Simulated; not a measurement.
# SiO2 (database structure): how the settings move a single-point run

How sensitive is a single-point run of SiO2 (database structure) to its settings? A reference run comes first, then four runs with altered input.

Method: reference: DFT r2SCAN, plane waves, PAW, scalar-relativistic, no spin polarisation.

**What is known from experiment.**

**Q: Which phase do the measurements concern?**

A: They concern α-quartz, the trigonal form of SiO₂ that is stable at ordinary pressure from low temperature up to roughly 570 °C. Its space group is P3₁21, or P3₂21 for crystals of the opposite hand. The two forms have the same phonon frequencies.

**Q: What are the infrared-active phonon frequencies?**

A: They were obtained at 1.5 K by fitting the infrared reflectivity of a polished y-cut single crystal, with the transverse (TO) and longitudinal (LO) frequencies as free parameters [1]. For the A2 modes, polarised along the c axis, the TO/LO pairs are 360.7/384.8, 497.9/553.6, 773.7/789.9 and 1073.0/1238.7 cm⁻¹ [1]. For the E modes numbered 3 to 8, polarised perpendicular to c, they are 391.5/403.0, 454.0/510.5, 695.9/698.4, 797.2/810.0, 1063.7/1230.7 and 1157.2/1154.9 cm⁻¹ [1].

The last E pair has its LO frequency below its TO frequency because it lies inside the wide TO–LO interval of the pair before it. A calculation that lists LO modes by rising frequency will place 1154.9 before 1230.7 cm⁻¹, so TO and LO modes should not be paired by rank there. Calculated LO frequencies need the long-range electric field, with the wavevector along c for A2 and perpendicular to c for E.

**Q: Where are the main features of the ultraviolet spectrum?**

A: At 10 K, the reflectivity of a polished z-cut crystal, taken at 17.5° incidence, peaks at about 10.4, 11.4, 14.1 and 17.3 eV [2]. At this small angle the light's electric field lies mostly perpendicular to c. Kramers–Kronig analysis of the reflectivity puts the first peak of the absorption spectrum at about 10.5 eV [2]. The reflectivity and absorption peaks are different quantities and need not coincide, so a calculated spectrum is best compared with the matching one.

The first peak is generally assigned to an exciton, and its energy is not a band gap. A calculation that omits the attraction between electron and hole is therefore no fair match for it, even if its gap is accurate.

**Q: How large is the piezoelectric response?**

A: A direct quasi-static measurement with a Berlincourt meter, on an X-cut single crystal at room temperature, gave d₁₁ = 2.5 ± 0.1 pm/V [3]. The same paper quotes 2.31 pm/V from earlier work on single crystals and considers its own result to be in line with it [3]. The difference is 0.19 pm/V, nearly twice the stated uncertainty. For the shear coefficient d₁₄, the value quoted from the earlier work is 0.727 pm/V [3].

**Q: What are the refractive indices?**

A: Quartz-type microcrystals, found in the solid residue of an evaporated aqueous silicon colloid, have an ordinary index of 1.544 and an extraordinary index of 1.553 [4]. The birefringence is thus +0.009. Both indices agree with the usual visible-light values for quartz, 1.54 and 1.55.

Sources

[1] "Low-temperature infrared dielectric function of hyperbolic $\alpha$-quartz" (2019, arXiv:1902.03072)
[2] "Temperature dependence of reflectivity of amorphous silicon dioxide: Evidence of delocalized excitons weakly scattered by phonons" (2010, arXiv:1009.3873)
[3] "Piezoelectricity in Nominally Centrosymmetric Phases" (2021, arXiv:2109.12074)
[4] "Energy Electronegativity and Chemical Bonding" (2022, doi:10.3390/molecules27238215)

The runs below aren't set against these values.

### 1 Starting point

The structure is trigonal, space group P3_121 (No. 152). Conventional cell: a = 4.859 Å, b = 4.859 Å, c = 5.345 Å, α = 90.00°, β = 90.00°, γ = 120.00°. Around Si (site symmetry 2) lie 4 O at 1.59 Å. O (site symmetry 1) has 2 Si at 1.59 Å as nearest neighbours.

As a file:

```xyz
9
Lattice="4.8588 0.0000 0.0000 -2.4294 4.2079 0.0000 0.0000 0.0000 5.3453" Properties=species:S:1:pos:R:3 pbc="T T T"
Si    2.2832    0.0000    1.7818
Si   -1.1416    1.9773    3.5635
Si    1.2878    2.2306    0.0000
O     1.3585    1.1227    1.1439
O     3.2073    0.6152    2.9257
O     2.7224    2.4700    4.7074
O     0.2930    1.7378    4.2014
O    -1.0709    3.0852    2.4196
O     0.7779    3.5927    0.6379
```

### 2 Baseline

Contents of input.yaml:

```yaml
crystal:
  lattice:
    - [4.85882291, 0.0, 0.0]
    - [-2.42941145, 4.20786522, 0.0]
    - [0.0, 0.0, 5.34529846]
  atoms:
    - { symbol: Si, position: [0.4699, 0.0, 0.33333] }
    - { symbol: Si, position: [0.0, 0.4699, 0.66666] }
    - { symbol: Si, position: [0.5301, 0.5301, 0.0] }
    - { symbol: O, position: [0.413, 0.2668, 0.214] }
    - { symbol: O, position: [0.7332, 0.1462, 0.54733] }
    - { symbol: O, position: [0.8538, 0.587, 0.88067] }
    - { symbol: O, position: [0.2668, 0.413, 0.786] }
    - { symbol: O, position: [0.1462, 0.7332, 0.45267] }
    - { symbol: O, position: [0.587, 0.8538, 0.11933] }
  symmetry: { tolerance: 0.0003 }
kpoints:
  mp_grid: { grid: [4, 4, 4], shift: [0, 0, 0] }
magnetization:
  spin_polarized: false
scf:
  occupations: { method: fermi_dirac, width: 0.0111 }
hamiltonian:
  pseudopotentials: { kind: paw }
  xc: r2scan
basis:
  ecutwfc: 500
output:
  forces: true
  stress: true
  eigenvalues: true
  write_density: true
  write_potential: true
  elf: true
  volumetric_format: npy
```

Launch:

```bash
$ dft run input.yaml --threads 1 --pin off --max-ram 2560MiB --backend cpu --events-out ev --progress --plain --runs-dir out
```

The log of the run, cut to the lines that bear on the results:

```text
Warning: the atoms were moved onto the symmetric positions of the space group found under crystal.symmetry.tolerance 3.0e-4 (fractional; no operation is sought that the atoms, as they stand in a round, miss by more than twice it, and no atom is moved by as much as it), and the run uses [...]
Warning: RAYON_NUM_THREADS=1 ignored (pool sized by the plan → 1); use --threads N
[...]
Pseudopotentials: kind: paw
Pseudopotential: Si, paw, valence charge 4, recommended cutoff 500 eV (meta_gga), Si.paw
Pseudopotential: O, paw, valence charge 6, recommended cutoff 500 eV (meta_gga), O.paw
Functional definition: r2SCAN
[...]
Crystal: 9 atoms, lattice volume = 109.286 Å³
Basis set: ecut = 500 eV, 2773 PW (Γ), exchange–correlation on 144×144×160 points (64 copies of the dense FFT grid, shifted against one another)
Bands: 33, of which v1, the nominal top of the filled ones, is band 24 counted from 1 (23 counted from 0)
Symmetry: 6 space group operations
Space group: P3121 (ITA 152), of the structure as read, at distance tolerance 1.4e-3 Å
k-points: 13 of 64 (time reversal used)
[...]
SCF iter   1: F=—  HF=-5339.886959 eV  |F-HF|=—  |Δ(HF+E_count)|=         —  Δρ=7.02e-3  dr2=5.29e-2  dr2_τ=8.77e-1  ethr=1.77e-3  ⟨swp⟩=7.2  Hψ=2284  notcnv=0
[...]
SCF iter   7: F=-5340.156272 eV  HF=-5340.156272 eV  |F-HF|=5.19e-9  |Δ(HF+E_count)|=   5.90e-8  Δρ=6.47e-6  dr2=4.05e-8  dr2_τ=1.40e-9  ethr=2.08e-10  ⟨swp⟩=14.8  Hψ=3322  notcnv=0
[...]
SCF converged after 7 iterations
Free energy (F): -5340.156272 eV
[...]
E sigma→0 (E₀):  -5340.156272 eV
Fermi energy:    5.824644 eV
[...]
--- Forces (eV/Å), atoms counted from 1 ---
  atom   1  Si     0.04120061    -0.00000000     0.00000000
  atom   2  Si    -0.02060031     0.03568078    -0.00000000
  atom   3  Si    -0.02060031    -0.03568078     0.00000000
  atom   4  O     -0.46264067     0.09560567     0.21860344
  atom   5  O      0.14852340    -0.44846141     0.21860344
  atom   6  O      0.31411727     0.35285574     0.21860344
  atom   7  O      0.31411727    -0.35285574    -0.21860344
  atom   8  O     -0.46264067    -0.09560567    -0.21860344
[...]
--- Stress (GPa, compression-positive) ---
        9.305325      -0.000000       0.000000
       -0.000000       9.305325       0.000000
        0.000000       0.000000       9.279204
  P = ⅓ Tr σ = 9.2966 GPa (92.966 kbar)
--- Band table (eV; the first three rows and the last of 13) ---
[...]
```

It took 16 s on 1 thread of Arm Neoverse V1, shared host; peak memory 0.5 GiB.

### 3 A further run, with the input changed

Changes to input.yaml since step 2:

```diff
@@ -31,5 +31,2 @@
   eigenvalues: true
-  write_density: true
-  write_potential: true
-  elf: true
-  volumetric_format: npy
+total_charge: 1
```

Launch:

```bash
$ dft run input.yaml --threads 1 --pin off --max-ram 2560MiB --backend cpu --events-out ev --progress --plain --runs-dir out
```

The log of the run, cut to the lines that bear on the results:

```text
Warning: the atoms were moved onto the symmetric positions of the space group found under crystal.symmetry.tolerance 3.0e-4 (fractional; no operation is sought that the atoms, as they stand in a round, miss by more than twice it, and no atom is moved by as much as it), and the run uses [...]
Warning: RAYON_NUM_THREADS=1 ignored (pool sized by the plan → 1); use --threads N
[...]
[... 4 set-up lines as earlier in the session ...]
[...]
Crystal: 9 atoms, lattice volume = 109.286 Å³
Basis set: ecut = 500 eV, 2773 PW (Γ), exchange–correlation on 144×144×160 points (64 copies of the dense FFT grid, shifted against one another)
Bands: 33, of which v1, the nominal top of the filled ones, is band 24 counted from 1 (23 counted from 0)
[... 2 set-up lines as earlier in the session ...]
[...]
SCF iter   7: F=-5342.285336 eV  HF=-5342.285336 eV  |F-HF|=6.85e-9  |Δ(HF+E_count)|=   2.76e-6  Δρ=9.87e-6  dr2=9.04e-8  dr2_τ=1.06e-8  ethr=2.13e-10  ⟨swp⟩=11.1  Hψ=2436  notcnv=0
[...]
SCF converged after 7 iterations
Free energy (F): -5342.285336 eV
[...]
E sigma→0 (E₀):  -5342.282535 eV
Entropy (-TS):   -0.005602 eV (-0.622 meV/atom)
Fermi energy:    1.879341 eV
[...]
--- Forces (eV/Å), atoms counted from 1 ---
  atom   1  Si     0.08008182    -0.00000000     0.00000000
  atom   2  Si    -0.04004091     0.06935289    -0.00000000
  atom   3  Si    -0.04004091    -0.06935289    -0.00000000
  atom   4  O     -0.51419886     0.17907388     0.15806775
  atom   5  O      0.10201690    -0.53484621     0.15806775
  atom   6  O      0.41218196     0.35577233     0.15806775
  atom   7  O      0.41218196    -0.35577233    -0.15806775
  atom   8  O     -0.51419886    -0.17907388    -0.15806775
[...]
--- Stress (GPa, compression-positive) ---
       14.273003      -0.000000       0.000000
       -0.000000      14.273003       0.000000
        0.000000       0.000000      13.222309
  P = ⅓ Tr σ = 13.9228 GPa (139.228 kbar)
--- Band table (eV; the first three rows and the last of 13) ---
[...]
```

Wall time 14 s (1 thread of Arm Neoverse V1, shared host); peak memory 0.51 GiB.

### 4 A look at that input

The run converged and reported no error, with warnings (structure snapped to symmetry). Its log warns: «the atoms were moved onto the symmetric positions of the space group found under crystal.symmetry.tolerance 3.0e-4 (fractional; no operation is sought that the atoms ...»

In the input, total_charge is 1. The net charge is not the one intended, so the run treats another number of electrons.

To undo it: delete total_charge (the default then holds).

A change of charge puts the total energy on another scale; the pressure goes from 9.3 to 13.9 GPa, the Fermi level moves into a band, so no gap parts filled from empty levels (it was 6.90 eV) and the largest force goes from 0.52 to 0.57 eV/Å. A charged periodic cell is neutralised by a uniform background, so its energy and pressure also depend on the cell's size.

### 5 Changing settings: scf.algorithm direct_min, xc rpbe

Changes to input.yaml since step 2:

```diff
@@ -22,5 +22,6 @@
   occupations: { method: fermi_dirac, width: 0.0111 }
+  algorithm: direct_min
 hamiltonian:
   pseudopotentials: { kind: paw }
-  xc: r2scan
+  xc: rpbe
 basis:
@@ -31,5 +32 @@
   eigenvalues: true
-  write_density: true
-  write_potential: true
-  elf: true
-  volumetric_format: npy
```

Launch:

```bash
$ dft run input.yaml --threads 1 --pin off --max-ram 2560MiB --backend cpu --events-out ev --progress --plain --runs-dir out
```

The log of the run, cut to the lines that bear on the results:

```text
Warning: the atoms were moved onto the symmetric positions of the space group found under crystal.symmetry.tolerance 3.0e-4 (fractional; no operation is sought that the atoms, as they stand in a round, miss by more than twice it, and no atom is moved by as much as it), and the run uses [...]
Warning: RAYON_NUM_THREADS=1 ignored (pool sized by the plan → 1); use --threads N
[...]
[... 1 set-up line as earlier in the session ...]
Pseudopotential: Si, paw, valence charge 4, recommended cutoff 420 eV (normal), Si.paw
Pseudopotential: O, paw, valence charge 6, recommended cutoff 420 eV (normal), O.paw
Functional definition: RPBE
[...]
Crystal: 9 atoms, lattice volume = 109.286 Å³
Basis set: ecut = 500 eV, 2773 PW (Γ), exchange–correlation on 72×72×80 points (8 copies of the dense FFT grid, shifted against one another)
Bands: 33, of which v1, the nominal top of the filled ones, is band 24 counted from 1 (23 counted from 0)
[... 2 set-up lines as earlier in the session ...]
[...]
SCF converged after 5 iterations
Stability not checked: this state was not tested for a lower state beside it, because a direct minimisation reached the state, and no test of it is asked (direct_minimisation; see scf.lower_state_search)
Free energy (F): -5341.506408 eV
[...]
E sigma→0 (E₀):  -5341.506408 eV
Fermi energy:    6.248932 eV
[...]
--- Forces (eV/Å), atoms counted from 1 ---
  atom   1  Si     0.07124054    -0.00000000     0.00000000
  atom   2  Si    -0.03562027     0.06169611    -0.00000000
  atom   3  Si    -0.03562027    -0.06169611    -0.00000000
  atom   4  O     -0.81249935     0.07337779     0.39672721
  atom   5  O      0.34270265    -0.74033397     0.39672721
  atom   6  O      0.46979670     0.66695619     0.39672721
  atom   7  O      0.46979670    -0.66695619    -0.39672721
  atom   8  O     -0.81249935    -0.07337778    -0.39672721
[...]
--- Stress (GPa, compression-positive) ---
       18.579382      -0.000000       0.000000
       -0.000000      18.579382       0.000000
        0.000000       0.000000      18.628569
  P = ⅓ Tr σ = 18.5958 GPa (185.958 kbar)
--- Band table (eV; the first three rows and the last of 13) ---
[...]
```

It took 14 s on 1 thread of Arm Neoverse V1, shared host; peak memory 0.37 GiB.

A change of functional puts the total energy on another scale; the pressure goes from 9.3 to 18.6 GPa, the gap on the mesh goes from 6.90 to 6.51 eV and the largest force goes from 0.52 to 0.91 eV/Å. At this fixed cell a higher pressure means that this functional prefers a larger volume than the reference.

### 6 Changing settings: ecutwfc 33.1 Ry

Changes to input.yaml since step 2:

```diff
@@ -26,3 +26,3 @@
 basis:
-  ecutwfc: 500
+  ecutwfc: "33.1 Ry"
 output:
@@ -31,5 +31 @@
   eigenvalues: true
-  write_density: true
-  write_potential: true
-  elf: true
-  volumetric_format: npy
```

Launch:

```bash
$ dft run input.yaml --threads 1 --pin off --max-ram 2560MiB --backend cpu --events-out ev --progress --plain --runs-dir out
```

The log of the run, cut to the lines that bear on the results:

```text
Warning: the atoms were moved onto the symmetric positions of the space group found under crystal.symmetry.tolerance 3.0e-4 (fractional; no operation is sought that the atoms, as they stand in a round, miss by more than twice it, and no atom is moved by as much as it), and the run uses [...]
Warning: basis.ecutwfc = 450.3484423711014 eV is below the records' recommended 500 eV, and the density's cutoff is lower with it unless basis.ecutrho_ratio is high enough to keep the records' density cutoff: compare with a run at a higher cutoff
Warning: RAYON_NUM_THREADS=1 ignored (pool sized by the plan → 1); use --threads N
[...]
[... 4 set-up lines as earlier in the session ...]
[...]
Crystal: 9 atoms, lattice volume = 109.286 Å³
Basis set: ecut = 450.3484423711014 eV, 2413 PW (Γ), exchange–correlation on 144×144×160 points (64 copies of the dense FFT grid, shifted against one another)
[...]
k-points: 13 of 64 (time reversal used)
[...]
SCF iter   1: F=—  HF=-5339.882559 eV  |F-HF|=—  |Δ(HF+E_count)|=         —  Δρ=6.96e-3  dr2=5.27e-2  dr2_τ=8.80e-1  ethr=1.77e-3  ⟨swp⟩=7.2  Hψ=2270  notcnv=0
[...]
SCF iter   7: F=-5340.150681 eV  HF=-5340.150681 eV  |F-HF|=3.32e-9  |Δ(HF+E_count)|=   7.08e-8  Δρ=5.51e-6  dr2=3.04e-8  dr2_τ=1.03e-9  ethr=2.08e-10  ⟨swp⟩=9.3  Hψ=2117  notcnv=0
[...]
SCF converged after 7 iterations
Free energy (F): -5340.150681 eV
[...]
E sigma→0 (E₀):  -5340.150681 eV
Fermi energy:    5.824787 eV
[...]
--- Forces (eV/Å), atoms counted from 1 ---
  atom   1  Si     0.04114132    -0.00000000     0.00000000
  atom   2  Si    -0.02057066     0.03562943     0.00000000
  atom   3  Si    -0.02057066    -0.03562943     0.00000000
  atom   4  O     -0.46278115     0.09553511     0.21866495
  atom   5  O      0.14865474    -0.44854778     0.21866495
  atom   6  O      0.31412640     0.35301268     0.21866495
  atom   7  O      0.31412640    -0.35301268    -0.21866495
  atom   8  O     -0.46278115    -0.09553511    -0.21866495
[...]
--- Stress (GPa, compression-positive) ---
        9.306731      -0.000000       0.000000
       -0.000000       9.306731       0.000000
        0.000000       0.000000       9.280198
  P = ⅓ Tr σ = 9.2979 GPa (92.979 kbar)
--- Band table (eV; the first three rows and the last of 13) ---
[...]
```

It took 12 s on 1 thread of Arm Neoverse V1, shared host; peak memory 0.5 GiB.

Changing the cutoff moves the energy by +0.6 meV/atom. The lower cutoff gives the higher energy: the smaller basis describes the state less well. The log warns that the cutoff is under what these potentials recommend, so the shift is basis error.

### 7 A run with other settings

Changes to input.yaml since step 2:

```diff
@@ -19,7 +19,9 @@
 magnetization:
-  spin_polarized: false
+  spin_polarized: true
+  spin_orbit: true
 scf:
   occupations: { method: fermi_dirac, width: 0.0111 }
+  max_iter: 60
 hamiltonian:
-  pseudopotentials: { kind: paw }
+  pseudopotentials: { kind: nc }
   xc: r2scan
@@ -31,5 +33 @@
   eigenvalues: true
-  write_density: true
-  write_potential: true
-  elf: true
-  volumetric_format: npy
```

Launch:

```bash
$ dft run input.yaml --threads 1 --pin off --max-ram 2560MiB --backend cpu --events-out ev --progress --plain --runs-dir out
```

The log of the run:

```text
Error: 2 input errors — fix all and re-run
  1. inconsistent input (magnetization.spin_orbit, magnetization.noncollinear): true requires noncollinear: true — spin–orbit coupling acts on 2-spinor wavefunctions; set both flags
  2. inconsistent input (magnetization.spin_orbit, hamiltonian.pseudopotentials.kind): true requires a fully-relativistic hamiltonian.pseudopotentials.kind (nc_fr or paw_fr), or kind: all_electron without datasets and paw, which then solves Dirac's equation on LAPW. paw_fr resolves this project's PAW files (source: dft) by j as it reads them
```

Wall time 0.01 s (1 thread of Arm Neoverse V1, shared host); peak memory 0.08 GiB.

### 8 Diagnosis

Nothing was computed: the input was turned down at the start. The line that matters: «2 input errors — fix all and re-run 1. inconsistent input (magnetization.spin_orbit, magnetization.noncollinear): true requires noncollinear: true — spin–orbit coupling acts on 2-spinor wavefunctions; set both flags»

In the input, magnetization.spin_orbit is true. The potentials chosen hold no spin-orbit term, or the run isn't non-collinear.

Fix: delete magnetization.spin_orbit (the default then holds).

### 9 All runs together

```csv
run,ending,energy change,pressure (GPa),gap (eV),force (eV/Å),cycles,time
reference,converged,0,9.3,6.90,0.52,7,16 s
1: total_charge 1,converged,not comparable,13.9,0.00,0.57,7,14 s
"2: scf.algorithm direct_min, xc rpbe",converged,not comparable,18.6,6.51,0.91,5,14 s
3: ecutwfc 33.1 Ry,converged,+0.6 meV/atom,9.3,6.90,0.52,7,12 s
"4: spin_polarized true, spin_orbit true, pseudopotentials.kind nc",refused,-,-,-,-,-,0.01 s
```

Times don't compare one to one where runs were asked for different outputs or read a saved state (see the inputs); cycles may leave out searches for a lower state.

Residual by cycle in the longest SCF loop of each run; runs are numbered as in the table. The quantity is the density residual dr2, in eV.

```csv
cycle,reference,run 1,run 2,run 3
1,0.0529,0.998,0.0121,0.0527
2,0.0169,0.0722,0.00611,0.0169
3,1.7e-4,0.0345,4.9e-5,1.6e-4
4,2.2e-5,8.2e-4,7.9e-7,2.0e-5
5,6.3e-6,6.5e-5,1.4e-8,5.5e-6
6,1.8e-6,6.3e-6,-,1.4e-6
7,4.0e-8,9.0e-8,-,3.0e-8
```

«ecutwfc 33.1 Ry» moves the energy by +0.6 meV/atom. Run 3 ran under the cutoff that the potentials recommend, as the log warns, so basis error is mixed into its values. 1 of the 4 altered inputs did not end normally.

These are semilocal Kohn-Sham gaps, which aren't the measured quantity. Such gaps usually fall short of the measured ones.
